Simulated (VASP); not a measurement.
# PtS (P4_2/mmc) in VASP: further runs

One crystal, PtS, is run at these levels: PBE, RPBE; tasks: electron localisation function, single point, relaxation of the atoms.

Program: VASP 6.6.1. These are calculated values, not measurements. Logs are shortened: lines on timing, memory, paths and dates and some standing lists are left out, and cuts for length are marked.

## (1) The structure

It takes space group P4_2/mmc (No. 131, tetragonal). Conventional cell: a = 3.494 Å, b = 3.494 Å, c = 6.116 Å, α = 90.00°, β = 90.00°, γ = 90.00°. Pt (site symmetry mmm) has 4 S at 2.32 Å as nearest neighbours. S (site symmetry -4m2) is surrounded by 4 Pt at 2.32 Å.

The cell comes from a database or a generator and needn't be the stable form of this composition.

## (2) Electron localisation function, PBE

INCAR

```
PREC = Accurate
ENCUT = 520
EDIFF = 1E-6
ISMEAR = 0
SIGMA = 0.02
LREAL = F
LASPH = T
NELM = 80
ALGO = Normal
ISIF = 2
LWAVE = F
LCHARG = T
GGA = PE
LELF = T
```

KPOINTS

```
regular mesh
0
Gamma
  8 8 5
```

POSCAR

```
PtS
1.0
    3.4944617300      0.0000000000      0.0000000000
    0.0000000000      3.4944617300      0.0000000000
    0.0000000000      0.0000000000      6.1162938900
Pt S
2 2
Direct
    0.0000000000      0.5000000000      0.0000000000
    0.5000000000      0.0000000000      0.5000000000
    0.0000000000      0.0000000000      0.2500000000
    0.0000000000      0.0000000000      0.7500000000
```

Potentials or basis: VASP PAW PBE potentials, release 64 (Pt, S).

The run is started by

```console
cat potpaw_PBE.64/Pt/POTCAR potpaw_PBE.64/S/POTCAR > POTCAR
mpirun -np 1 vasp_std > vasp.out
```

OUTCAR:

```text
PREC = Accurate
   ENCUT = 520
   EDIFF = 1E-6
   ISMEAR = 0
   LREAL = F
   LASPH = T
   NELM = 80
   ISIF = 2
   GGA = PE

 ion  position               nearest neighbor table
   1  0.000  0.500  0.000-   3 2.32   4 2.32   3 2.32   4 2.32
   2  0.500  0.000  0.500-   3 2.32   4 2.32   3 2.32   4 2.32
   3  0.000  0.000  0.250-   1 2.32   2 2.32   1 2.32   2 2.32
   4  0.000  0.000  0.750-   1 2.32   2 2.32   1 2.32   2 2.32

  LATTYP: Found a simple tetragonal cell.
 ALAT       =     3.4944617300
 C/A-ratio  =     1.7502821214

  Lattice vectors:

 A1 = (   3.4944617300,   0.0000000000,   0.0000000000)
 A2 = (   0.0000000000,   3.4944617300,   0.0000000000)
 A3 = (   0.0000000000,   0.0000000000,   6.1162938900)

Analysis of symmetry for initial positions (statically):
=====================================================================
 Subroutine PRICEL returns:
 Original cell was already a primitive cell.

 Routine SETGRP: Setting up the symmetry group for a
 simple tetragonal supercell.

 Subroutine GETGRP returns: Found 16 space group operations
 (whereof  8 operations were pure point group operations)
 out of a pool of 16 trial point group operations.

The static configuration has the point symmetry D_2h.
 The point group associated with its full space group is D_4h.

Analysis of symmetry for dynamics (positions and initial velocities):
=====================================================================
 Subroutine PRICEL returns:
 Original cell was already a primitive cell.

 Routine SETGRP: Setting up the symmetry group for a
 simple tetragonal supercell.

 Subroutine GETGRP returns: Found 16 space group operations
 (whereof  8 operations were pure point group operations)
 out of a pool of 16 trial point group operations.

The dynamic configuration has the point symmetry D_2h.
 The point group associated with its full space group is D_4h.

 Subroutine INISYM returns: Found 16 space group operations
 (whereof  8 operations are pure point group operations),
 and found     1 'primitive' translations

----------------------------------------------------------------------------------------

                                     Primitive cell

  volume of cell :      74.6877

  direct lattice vectors                    reciprocal lattice vectors
     3.494461730  0.000000000  0.000000000     0.286167106  0.000000000  0.000000000
     0.000000000  3.494461730  0.000000000     0.000000000  0.286167106  0.000000000
     0.000000000  0.000000000  6.116293890     0.000000000  0.000000000  0.163497703

  length of vectors
     3.494461730  3.494461730  6.116293890     0.286167106  0.286167106  0.163497703

  position of ions in fractional coordinates (direct lattice)
     0.000000000  0.500000000  0.000000000
     0.500000000  0.000000000  0.500000000
     0.000000000  0.000000000  0.250000000
     0.000000000  0.000000000  0.750000000

  ion indices of the primitive-cell ions
   primitive index   ion index
                 1           1
                 2           2
                 3           3
                 4           4

----------------------------------------------------------------------------------------

 KPOINTS: regular mesh

Automatic generation of k-mesh.
 Grid dimensions read from file:
 generate k-points for:    8    8    5

 Generating k-lattice:

  Cartesian coordinates                     Fractional coordinates (reciprocal lattice)
     0.035770888  0.000000000  0.000000000     0.125000000  0.000000000  0.000000000
     0.000000000  0.035770888  0.000000000     0.000000000  0.125000000  0.000000000
     0.000000000  0.000000000  0.032699541     0.000000000  0.000000000  0.200000000

  Length of vectors
     0.035770888  0.035770888  0.032699541

  Shift w.r.t. Gamma in fractional coordinates (k-lattice)
     0.000000000  0.000000000  0.000000000

 Subroutine IBZKPT returns following result:
 ===========================================

 Found     45 irreducible k-points:

 Following reciprocal coordinates:
            Coordinates               Weight
  0.000000  0.000000  0.000000      1.000000
  0.125000  0.000000  0.000000      4.000000
  0.250000  0.000000  0.000000      4.000000
  0.375000  0.000000  0.000000      4.000000
  0.500000  0.000000  0.000000      2.000000
  0.125000  0.125000  0.000000      4.000000
[... 16 lines left out ...]
  0.375000  0.125000  0.200000     16.000000
  0.500000  0.125000  0.200000      8.000000
 [... further k-points ...]
   k-points           NKPTS =     45   k-points in BZ     NKDIM =     45   number of bands    NBANDS=     20
   number of dos      NEDOS =    301   number of ions     NIONS =      4
   total plane-waves  NPLWV =  37632
   dimension x,y,z NGX =    28 NGY =   28 NGZ =   48
   dimension x,y,z NGXF=    56 NGYF=   56 NGZF=   96
   ions per type =               2   2
   NGX,Y,Z   is equivalent  to a cutoff of  13.32, 13.32, 13.05 a.u.
[... 26 lines left out ...]
   ISMEAR =     0;   SIGMA  =   0.02  broadening in eV -4-tet -1-fermi 0-gaus
   EFERMI_NEDOS =   21; number of points for ismear=-14 and -15
   IALGO  =     38    algorithm
   IMIX   =      4    mixing-type and parameters
     AMIX     =   0.40;   BMIX     =  1.00
     AMIX_MAG =   1.60;   BMIX_MAG =  1.00
  volume/ion in A,a.u.               =      18.67       126.00
  Fermi-wavevector in a.u.,A,eV,Ry     =   1.234171  2.332244 20.724081  1.523177
  Thomas-Fermi vector in A             =   2.368871
   LORBIT       =      0    0 simple, 1 ext, 2 COOP (PROOUT), +10 PAW based schemes
   GGA     = PE    functional components
   LHFCALC =     F    Hartree Fock is set to
   AEXX    =    0.0000 exact exchange contribution
   IVDW    =     0    specifies the selected vdW correction
   LEPSILON=     F    determine dielectric tensor
   LRPA    =     F    only Hartree local field effects (RPA)
 non-spin polarized calculation
 Gauss-broadening in eV      SIGMA  =   0.02
  energy-cutoff  :      520.00
  volume of cell :       74.69
 maximum number of plane-waves:      2039
 NGX is ok and might be reduce to    28
   NGX = 13   NGY = 13   NGZ = 23

 number of electron      32.0000005 magnetization

 Free energy of the ion-electron system (eV)
  ---------------------------------------------------
  ext. energy  EPLUGINS =         0.00000000
  ---------------------------------------------------
  free energy    TOTEN  =       -22.14680514 eV

  energy without entropy =      -22.14680514  energy(sigma->0) =      -22.14680514

 E-fermi :   6.8202     XC(G=0): -10.8398

 val. band max:        6.7029547957   @ k =   0.5000   0.5000   0.0000
 cond. band min:       7.1006097528   @ k =   0.5000   0.5000   0.0000
 fundamental gap:      0.3976549571
 Fermi energy:         6.8202197159

 k-point     1 :       0.0000    0.0000    0.0000
  band No.  band energies     occupation
      1      -8.7097      2.00000
      2      -6.5793      2.00000
      3      -2.1012      2.00000
      4       0.4449      2.00000
      5       0.4449      2.00000
      6       2.4467      2.00000
[... 12 lines left out ...]
     19      10.3233      0.00000
     20      11.9680      0.00000

 k-point     2 :       0.1250    0.0000    0.0000
  band No.  band energies     occupation
      1      -8.5989      2.00000
      2      -6.6125      2.00000
      3      -1.9483      2.00000
      4       0.4786      2.00000
      5       0.4996      2.00000
      6       2.2205      2.00000
[... 12 lines left out ...]
     19      10.6548      0.00000
     20      12.4708      0.00000

 k-point     3 :       0.2500    0.0000    0.0000
  band No.  band energies     occupation
      1      -8.3123      2.00000
      2      -6.6928      2.00000
      3      -1.5400      2.00000
      4       0.5623      2.00000
      5       0.7054      2.00000
      6       1.1425      2.00000
[... 12 lines left out ...]
     19      10.4181      0.00000
     20      11.3582      0.00000

 k-point     4 :       0.3750    0.0000    0.0000
  band No.  band energies     occupation
      1      -7.9916      2.00000
      2      -6.7731      2.00000
      3      -1.0313      2.00000
      4       0.1211      2.00000
      5       0.6495      2.00000
      6       1.1040      2.00000
[... 429 lines left out ...]
 k-point    23 :       0.3750    0.1250    0.2000
  band No.  band energies     occupation
      1      -7.8303      2.00000
      2      -6.8647      2.00000
      3      -0.7657      2.00000
      4       0.1152      2.00000
      5       0.4860      2.00000
      6       1.3451      2.00000
[... 12 lines left out ...]
     19      10.0658      0.00000
     20      12.6017      0.00000

 k-point    24 :       0.5000    0.1250    0.2000
  band No.  band energies     occupation
      1      -7.7276      2.00000
      2      -6.8259      2.00000
      3      -0.4965      2.00000
      4      -0.3723      2.00000
      5       0.5080      2.00000
      6       1.5526      2.00000
[... 12 lines left out ...]
     19       9.3061      0.00000
     20      12.8444      0.00000

 [... further k-points ...]
[... 5 lines left out ...]
  --------------------------------------------------------------------------------------
  -------------------------------------------------------------------------------------
  Total        1.1006267      1.1006267      0.9510149      0.0000000      0.0000000      0.0000000
  in kB       23.6103118     23.6103118     20.4008844      0.0000000      0.0000000      0.0000000
  external PRESSURE =      22.5405027 kB  Pullay stress =       0.0000000 kB

 VOLUME and BASIS-vectors are now :
 -----------------------------------------------------------------------------
  energy-cutoff  :      520.00
  volume of cell :       74.69
      direct lattice vectors                 reciprocal lattice vectors
     3.494461730  0.000000000  0.000000000     0.286167106  0.000000000  0.000000000
     0.000000000  3.494461730  0.000000000     0.000000000  0.286167106  0.000000000
     0.000000000  0.000000000  6.116293890     0.000000000  0.000000000  0.163497703

 POSITION                                       TOTAL-FORCE (eV/Angst)
 -----------------------------------------------------------------------------------
      0.00000      1.74723      0.00000         0.000000      0.000000      0.000000
      1.74723      0.00000      3.05815         0.000000      0.000000      0.000000
      0.00000      0.00000      1.52907         0.000000      0.000000      0.000000
      0.00000      0.00000      4.58722        -0.000000     -0.000000      0.000000
 -----------------------------------------------------------------------------------
    total drift:                                0.000000      0.000000      0.000000

  FREE ENERGIE OF THE ION-ELECTRON SYSTEM (eV)
  ---------------------------------------------------
  free  energy   TOTEN  =       -22.1468051379 eV

  energy  without entropy=      -22.1468051379  energy(sigma->0) =      -22.14680514
```

Run time: 41 s. Hardware: 1 thread of Intel Xeon Platinum 8488C (Sapphire Rapids), shared host; peak memory 0.21 GiB.

Results:

- Free energy: -22.1468 eV
- Pressure: 2.3 GPa
- Band gap on the k mesh: 0.40 eV, direct

Stress tensor (GPa, compression positive):
```
2.36 0.00 0.00
0.00 2.36 0.00
0.00 0.00 2.04
```

Caveat: spin-orbit coupling is left out, which moves the levels of the heavy elements; an odd mesh through Γ misses points on the zone boundary, where band edges often lie. Expect the measured gap to be larger: semilocal functionals such as PBE lack the derivative discontinuity.

## (3) Single point, RPBE

INCAR

```
SYSTEM = PtS
PREC = Accurate ; ENCUT = 520
EDIFF = 1E-6 ; ISMEAR = 0
SIGMA = 0.05 ; LREAL = .False.
LASPH = .True. ; NELM = 60
ALGO = Fast ; ISIF = 2
LWAVE = .False. ; LCHARG = .False.
GGA = RP
```

KPOINTS

```
regular mesh
0
Gamma
  8 8 5
  0 0 0
```

POSCAR is that of step 2.

Potentials or basis: VASP PAW PBE potentials, release 54 (Pt, S).

The run is started by

```console
cat potpaw_PBE.54/Pt/POTCAR potpaw_PBE.54/S/POTCAR > POTCAR
mpirun -np 1 vasp_std > vasp.out
```

Run time: 54 s. Hardware: 1 thread of Intel Xeon 6975P-C (Granite Rapids), shared host; peak memory 0.22 GiB.

It converged, with:

```
Free energy            : -20.2127 eV
Pressure               : 5.0 GPa
Band gap on the k mesh : 0.43 eV, direct
```

Stress tensor (GPa, compression positive):
```
5.04 0.00 0.00
0.00 5.04 0.00
0.00 0.00 4.95
```

Levels at points of the mesh, in eV from the valence-band top:
```
           k point  band 12  band 13  band 14  band 15  band 16  band 17  band 18  band 19  band 20
(0.00, 0.00, 0.00)    -2.14    -2.11    -1.87    -1.80    -1.49     3.39     3.39     3.71     5.39
(0.50, 0.00, 0.00)    -2.28    -2.08    -0.94    -0.42    -0.37     1.47     2.60     2.77     5.11
(0.50, 0.50, 0.00)    -2.32    -2.32    -1.87     0.00     0.00     0.43     1.47     4.22     6.03
```

Caveat: the PAW data sets were made with another functional, which shifts forces and pressure a little; spin-orbit coupling is left out, which moves the levels of the heavy elements; an odd mesh through Γ misses points on the zone boundary, where band edges often lie.

## (4) Single point, RPBE

run.py

```python
from ase import Atoms
from ase.calculators.vasp import Vasp
from ase.dft.bandgap import bandgap

atoms = Atoms(
    ['Pt', 'Pt', 'S', 'S'],
    cell=[[3.49446173, 0.0, 0.0], [0.0, 3.49446173, 0.0], [0.0, 0.0, 6.11629389]],
    scaled_positions=[[0.0, 0.5, 0.0], [0.5, 0.0, 0.5], [0.0, 0.0, 0.25], [0.0, 0.0, 0.75]],
    pbc=True,
)
calc = Vasp(
    directory='calc',
    xc='rpbe',
    pp='PBE',
    setups='recommended',
    pp_version='54',
    prec='Accurate',
    encut=520,
    ediff=1e-06,
    ismear=0,
    sigma=0.05,
    lreal=False,
    lasph=True,
    nelm=60,
    algo='Normal',
    isif=2,
    lwave=False,
    lcharg=False,
    kpts=[8, 8, 5],
    gamma=True,
    nbands=24,
)
atoms.calc = calc

print('energy (eV):', atoms.get_potential_energy())
print('free energy (eV):', atoms.get_potential_energy(force_consistent=True))
print('forces (eV/A):')
print(atoms.get_forces())
print('stress (eV/A^3, Voigt):', atoms.get_stress())
print('Fermi level (eV):', calc.get_fermi_level())
gap, top, bottom = bandgap(calc)
print('band gap (eV):', gap, 'from (spin, k, band)', top, 'to', bottom)
```

The run is started by

```console
python run.py
```

It took 34 s on 1 thread of Intel Xeon 6975P-C (Granite Rapids), shared host; peak memory 0.22 GiB.

The run converged. Its results:

```yaml
Free_energy: -20.2127 eV
Pressure: 5.0 GPa
Band_gap_on_the_k_mesh: 0.43 eV, direct
```

Stress tensor (GPa, compression positive):
```
5.05 0.00 0.00
0.00 5.05 0.00
0.00 0.00 4.95
```

Levels at points of the mesh, in eV from the valence-band top:
```tsv
k point	band 12	band 13	band 14	band 15	band 16	band 17	band 18	band 19	band 20	band 21
(0.00, 0.00, 0.00)	-2.14	-2.11	-1.87	-1.80	-1.49	3.39	3.39	3.71	5.39	7.07
(0.50, 0.00, 0.00)	-2.28	-2.08	-0.94	-0.42	-0.37	1.47	2.60	2.77	5.11	7.39
(0.50, 0.50, 0.00)	-2.32	-2.32	-1.87	0.00	0.00	0.43	1.47	4.22	5.90	5.90
```

Caveat: the PAW data sets were made with another functional, which shifts forces and pressure a little; spin-orbit coupling is left out, which moves the levels of the heavy elements; an odd mesh through Γ misses points on the zone boundary, where band edges often lie. As with any semilocal functional, this RPBE gap is likely too small.

## (5) Relaxation of the atoms, PBE (atoms moved at random, drawn with an rms of 0.02 Å)

INCAR

```
  ALGO = Normal
  EDIFF = 1E-6
  EDIFFG = -0.01
  ENCUT = 520
  GGA = PE
  IBRION = 2
  ISIF = 2
  ISMEAR = -1
  LASPH = T
  LCHARG = F
  LREAL = F
  LWAVE = F
  NELM = 100
  NSW = 40
  PREC = Accurate
  SIGMA = 0.02
```

KPOINTS

```
k-points
0
Gamma
  8 8 5
```

POSCAR

```
PtS
1.0
    3.4944617300      0.0000000000      0.0000000000
    0.0000000000      3.4944617300      0.0000000000
    0.0000000000      0.0000000000      6.1162938900
Pt S
2 2
Selective dynamics
Direct
   -0.0022100000      0.5002230000      0.0013040000  F F F
    0.5000630000     -0.0017970000      0.4977250000  T T T
   -0.0003430000     -0.0009970000      0.2489040000  T T T
   -0.0024380000      0.0010780000      0.7498990000  T T T
```

Potentials or basis: VASP PAW PBE potentials, release 64 (Pt, S).

The run is started by

```console
cat potpaw_PBE.64/Pt/POTCAR potpaw_PBE.64/S/POTCAR > POTCAR
mpirun -np 1 vasp_std > vasp.out
```

Run time: 8.2 min. Hardware: 1 thread of Intel Xeon 6975P-C (Granite Rapids), shared host; peak memory 0.36 GiB.

Results (log left out):

```yaml
Free_energy: -22.1468 eV
Energy_gained_by_relaxing: 0.8 meV/atom
Ionic_steps: 8
Pressure_after_relaxing: 2.3 GPa
Band_gap_on_the_k_mesh: 0.40 eV, direct
```

Stress tensor (GPa, compression positive):
```
 2.35  0.00 -0.03
 0.00  2.37 -0.03
-0.03 -0.03  2.03
```

Step by step:
| step | energy change (eV) | largest force (eV/Å) | pressure (GPa) |
| --- | --- | --- | --- |
| 1 | 0.0000 | 0.2246 | 2.27 |
| 2 | -0.0019 | 0.2010 | 2.26 |
| 3 | -0.0019 | 0.1992 | 2.26 |
| 4 | -0.0027 | 0.1242 | 2.25 |
| 5 | -0.0030 | 0.0619 | 2.25 |
| 6 | -0.0031 | 0.0379 | 2.25 |
| 7 | -0.0032 | 0.0320 | 2.25 |
| 8 | -0.0032 | 0.0149 | 2.25 |

Final structure:
```
CELL_PARAMETERS angstrom
3.49446 0.00000 0.00000
0.00000 3.49446 0.00000
0.00000 0.00000 6.11629
ATOMIC_POSITIONS crystal
Pt 0.99779 0.50022 0.00130
Pt 0.49856 0.99980 0.50132
S 0.99833 0.00021 0.25127
S 0.99851 0.00002 0.75131
```

Levels at points of the mesh, in eV from the valence-band top:
| k point | band 13 | band 14 | band 15 | band 16 | band 17 | band 18 | band 19 | band 20 |
| --- | --- | --- | --- | --- | --- | --- | --- | --- |
| (0.00, 0.00, 0.00) | -2.11 | -1.89 | -1.80 | -1.49 | 3.39 | 3.39 | 3.62 | 5.26 |
| (0.50, 0.00, 0.00) | -2.08 | -0.94 | -0.43 | -0.37 | 1.39 | 2.60 | 2.75 | 5.02 |
| (0.00, 0.50, 0.00) | -2.08 | -0.94 | -0.43 | -0.37 | 1.39 | 2.60 | 2.75 | 5.01 |
| (0.50, 0.50, 0.00) | -2.33 | -1.87 | 0.00 | 0.00 | 0.40 | 1.37 | 4.20 | 5.86 |

Caveat: spin-orbit coupling is left out, which moves the levels of the heavy elements; an odd mesh through Γ misses points on the zone boundary, where band edges often lie.

## (6) For comparison

An earlier run on the cell as given: functional PBE; potentials or basis VASP PAW PBE potentials, release 64 (Pt, S); cutoff 520 eV; k mesh 8 × 8 × 5; occupations fermi-dirac, width 0.05 eV; no spin polarisation.

* Pressure: 2.3 GPa
* Band gap on the k mesh: 0.40 eV, direct

## (7) The runs side by side

| task | level | potentials or basis | cell | smearing | atoms held fixed (from 0) | gap on the mesh (eV) | pressure (GPa) |
| --- | --- | --- | --- | --- | --- | --- | --- |
| electron localisation function | PBE | VASP PAW PBE potentials, release 64 (Pt, S) | as given | gaussian 0.02 eV | - | 0.40 | 2.3 |
| single point | RPBE | VASP PAW PBE potentials, release 54 (Pt, S) | as given | gaussian 0.05 eV | - | 0.43 | 5.0 |
| relaxation of the atoms | PBE | VASP PAW PBE potentials, release 64 (Pt, S) | atoms relaxed from: atoms moved at random, drawn with an rms of 0.02 Å | fermi-dirac 0.02 eV | [0] | 0.40 | 2.3 |
| single point | PBE | VASP PAW PBE potentials, release 64 (Pt, S) | as given | fermi-dirac 0.05 eV | - | 0.40 | 2.3 |

Alike in all rows: no spin polarisation; k mesh 8 × 8 × 5; cutoff (eV) 520.

Caveats: spin-orbit coupling is left out, which moves the levels of the heavy elements; an odd mesh through Γ misses points on the zone boundary, where band edges often lie; the PAW data sets were made with another functional, which shifts forces and pressure a little (some runs).

Total energies depend on the potentials used, so only differences within one code and one set of settings carry meaning.
